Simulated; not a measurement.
Stiffness of CuCl from strained cells

```
CELL_PARAMETERS angstrom
0.00000 2.71010 2.71010
2.71010 0.00000 2.71010
2.71010 2.71010 0.00000
ATOMIC_POSITIONS crystal
Cu 0.00000 0.00000 0.00000
Cl 0.75000 0.75000 0.75000
```

Atoms are numbered in the order listed.

The conventional cell has a = 5.420 Å, b = 5.420 Å, c = 5.420 Å, α = 90.00°, β = 90.00°, γ = 90.00°. Cu (atom 1) is surrounded by 4 Cl at 2.35 Å. Cl (atom 2) is surrounded by 4 Cu at 2.35 Å.

The cell is COD entry 9013925, as deposited and not checked against the literature; nothing was relaxed.

All numbers below come from DFT, PBE, all-electron LAPW, scalar-relativistic.

Numerical set-up: a Γ-centred 13×13×13 k mesh, Fermi–Dirac smearing of 0.05 eV, basis error target 0.25 meV/atom, no spin polarisation.

The unstrained cell is at 0.14 GPa. Large strains and very small stresses are left out. Each strain is applied once, with fractional coordinates held (clamped ions), and σ below is the change of stress, positive in tension. One finite strain gives stress–strain coefficients at this pressure with an error of the order of the strain times third-order constants, a few per cent for each per cent of strain.

(1) With z strained by -1 % at fixed volume, the run gives σzz − σxx = -0.18 GPa and εzz − εxx = -0.0150. Which stiffness follows?

(2) Estimate the stiffness probed by this change, and the stress that it gives: equal xy, yz and zx engineering shear strains of +1.5 %.

(3) Scaling the volume by 0.9700 and 1.0300 gives 1.76 GPa and -1.21 GPa. Combine this with the best C11 − C12 to estimate C11 and C12.

Results:

(1) C11 − C12 = (σzz − σxx)/(εzz − εxx) = 12 GPa.

(2) σxy = 0.53 GPa and γxy = 2εxy = 0.0150, so C44 (clamped ions) = σxy/γxy = 35 GPa.

(3) B = −ΔP/Δln V = 49.6 GPa = (C11 + 2 C12)/3; with C11 − C12 = 12.2 GPa, C11 = B + (2/3)(C11 − C12) = 58 GPa and C12 = B − (C11 − C12)/3 = 45 GPa.

Timing: 5 timed runs behind this (inputs of 2 atoms) needed 41 s to 2.1 min of wall time each (median 48 s), on one thread (processor not recorded). Launch command of the longest: `dft run input.yaml --threads 1 --pin off --max-ram 2048MiB --backend cpu --events-out ev --progress --plain --runs-dir out`. The program was a development build.
